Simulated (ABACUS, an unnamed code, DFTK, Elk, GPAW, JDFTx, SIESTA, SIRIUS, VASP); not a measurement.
# Al: programs and potentials compared

```
CELL_PARAMETERS angstrom
0.00000 2.02481 2.02481
2.02481 0.00000 2.02481
2.02481 2.02481 0.00000
ATOMIC_POSITIONS crystal
Al 0.00000 0.00000 0.00000
```

Alike in all runs: task equation of state; functional PBE; k mesh 11 × 11 × 11; occupations fermi-dirac, width 0.05 eV; no spin polarisation; no spin-orbit coupling.

```tsv
program and potentials	plane-wave cutoff (eV)	notes	equilibrium volume (Å³/atom)	bulk modulus (GPa)
JDFTx, PseudoDojo-SR-PBE-0.5-standard	544	-	16.47	79.7
unnamed code, all-electron LAPW, scalar-relativistic	-	-	16.51	78.8
GPAW, GPAW PAW data sets (gpaw-data 1.2.1)	600	-	16.54	79.3
SIESTA, files PseudoDojo sr-pbe-0.4.1-standard, DZP (energy shift 0.003 Ry)	-	atomic basis	16.51	82.8
Elk, all-electron APW+lo, large basis	-	-	16.51	78.8
unnamed code, unnamed-code PAW (earlier soft set)	420	-	16.51	79.1
SIESTA, files PseudoDojo sr-pbe-0.4.1-standard, DZP (energy shift 0.002 Ry; radii capped at 9.5 bohr)	-	atomic basis	16.54	83.2
SIRIUS, PseudoDojo 0.4.1 PBE standard (scalar relativistic)	557	-	16.46	79.6
DFTK, PseudoDojo SR PBE 0.4.1 standard (PBE)	707	-	16.46	79.6
ABACUS, PseudoDojo NC SR 0.4.1 PBE standard, plane waves	558	-	16.46	79.6
VASP, PBE PAW files Al, 520 eV	520	-	16.51	79.1
SIRIUS, all-electron FP-LAPW, apw+lo standard	-	-	?	?
```

Question: Estimate from the other rows what the run with SIRIUS, all-electron FP-LAPW, apw+lo standard gave.

Answer: Equilibrium volume 16.51 Å³/atom; bulk modulus 78.9 GPa. The other rows, which needn't bracket it: equilibrium volume 16.46 to 16.54; bulk modulus 78.8 to 83.2.

Timing: PBE equation of state in the unnamed code (2 runs), 3.6 to 11 s each on one thread. The times give a sense of scale. The hosts were shared, so the times are rough. The unnamed code was a development build.
